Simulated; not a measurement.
# Why doesn't this MgO calculation finish?

We look at MgO: a measured crystal structure (space group Fm-3m), with 2 atoms per cell. Source: COD entry 9000499; the sample's temperature and pressure aren't taken into account, and it need not be the stable phase.

Computed with a development build ahead of 0.2.0, DFT, PBE, PAW, plane waves, scalar-relativistic.

```yaml
crystal:
  lattice:
    - [0.0, 2.104, 2.104]
    - [2.104, 0.0, 2.104]
    - [2.104, 2.104, 0.0]
  atoms:
    - { symbol: Mg, position: [0.0, 0.0, 0.0] }
    - { symbol: O, position: [0.5, 0.5, 0.5] }
hamiltonian:
  xc: pbe
  pseudopotentials: { kind: paw }
basis:
  ecutwfc: 420
kpoints:
  mp_grid: { grid: [9, 9, 9] }
scf:
  occupations: { method: fermi_dirac, width: 0.05 }
  lower_state_search: "off"
  algorithm: density_mixing
  max_iter: 70
  mixing: { algorithm: anderson, ndim: 1, beta: 0.7, preconditioner: none }
output:
  forces: true
  stress: true
```

The starting density is a sum of atomic densities corrected by a trained network, so it is already close to self-consistency.

Gaps of semilocal functionals run low against measured ones.

The run was started with:
```sh
dft run input.yaml --threads 2 --pin off --max-ram 5120MiB --backend cpu --events-out ev --progress --plain --runs-dir out
```

Time: 2 s on 2 threads of Arm Neoverse V1, with other jobs on the host, peak memory 0.22 GiB.

```
iteration  Harris–Foulkes energy + 2495 (eV)  density residual (eV)
        1                             0.8710               6.90e-06
        2                             0.8706               9.14e-06
        3                             0.8706               3.73e-06
        4                             0.8706               3.89e-06
        5                             0.8706               4.21e-06
        6                             0.8706               4.55e-06
        7                             0.8706               4.94e-06
       14                             0.8706               8.76e-06
       20                             0.8706               1.43e-05
       26                             0.8706               2.34e-05
       32                             0.8706               3.81e-05
       39                             0.8706               6.70e-05
       45                             0.8706               1.09e-04
       51                             0.8706               1.77e-04
       57                             0.8705               2.87e-04
       64                             0.8705               5.05e-04
       66                             0.8705               5.94e-04
       67                             0.8704               6.43e-04
       68                             0.8704               6.97e-04
       69                             0.8704               7.56e-04
       70                             0.8704               8.19e-04
```

The run ends with: did not converge after 70 iterations: dr2 = 8.19e-4 (threshold 1.00e-7), under the density mixer `anderson` [...]

Q: What is going wrong, and which changes make it converge?

A: The residual grows instead of falling: it starts at 6.9e-06 eV and lies around 3e-04 eV in the last third of the run, so the iteration is unstable (each step overshoots). The setting at fault is “linear mixing, β 0.7, no preconditioner”: with the default settings (MSR1 mixing, preconditioner none) the same cell converges in 6 iterations, with a gap of 4.77 eV on the k-mesh. Simple mixing is stable only while β stays under 2 divided by the largest eigenvalue of the (preconditioned) dielectric matrix; here it overshoots. Changes that cure it: Kerker preconditioner added (5 iterations); mixing history raised to 8 (5 iterations); β lowered to 0.175 (13 iterations).
